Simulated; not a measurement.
## BaH2: what a change does to the field gradients

Base: a structure deposited in the COD whose atoms were relaxed with PBE, the cell held.

```
Ba H
1.0
     6.79200    0.00000    0.00000
     0.00000    4.16800    0.00000
     0.00000    0.00000    7.85800
Ba H
4 8
Cartesian
  1.7699 1.0420 6.9793
  1.6261 3.1260 3.0503
  5.1659 1.0420 4.8077
  5.0221 3.1260 0.8787
  0.1898 1.0420 1.4238
  3.2062 3.1260 5.3528
  3.5858 1.0420 2.5052
  6.6022 3.1260 6.4342
  4.3873 1.0420 7.2936
  5.8007 3.1260 3.3646
  0.9913 1.0420 4.4934
  2.4047 3.1260 0.5644
```

Atom numbers follow the list; atoms alike are taken as one site, whose name carries the number of the first.

Method: Kohn–Sham DFT, PBE, plane waves and PAW (field gradients read without the response of the frozen cores, which leaves them typically 4 to 6 % off), scalar-relativistic, 420 eV cutoff, Γ-centred 4×7×4 k-points, Fermi–Dirac smearing 0.02 eV.

Gradients in 10²¹ V/m²:

| site | atoms | V_zz base | η base | V_zz variant | η variant |
| --- | --- | --- | --- | --- | --- |
| Ba | 1, 2, 3, 4 | 5.01 | 0.80 | 4.88 | 0.88 |
| H5 | 5, 6, 7, 8 | -0.026 | 0.38 | -0.021 | 0.17 |
| H9 | 9, 10, 11, 12 | 0.056 | 0.56 | 0.057 | 0.64 |

(1) Which change was made?
A. equal xy, yz and zx engineering shear strains of -2 %, ions at fixed fractional positions
B. volume scaled by 0.97, ions at fixed fractional positions
C. x and y stretched by 3 %, ions at fixed fractional positions
D. atom 4 (Ba) moved by 0.05 Å along (0.000, 0.000, 0.050) Å

## Answers

(1) C. The largest change of V_zz is on Ba, from 5.01 to 4.88. In per cent, |V_zz| changes by -3 on Ba (all sites that start above 0.5).

Without spin–orbit coupling (the program notes it for Ba) the gradients can shift by some per cent, and by up to a factor of two, as the program warns.

Cost: 5 timed runs behind this (inputs of 12 atoms) needed 9.5 to 37 s of wall time each (median 16 s), on one thread of AMD EPYC 9R14 (Zen 4). Launch command: `dft run input.yaml --threads 1 --pin off --max-ram 3072MiB --backend cpu --events-out ev --progress --plain --runs-dir out`. The hosts were shared, so the times are rough. The program was a development build.
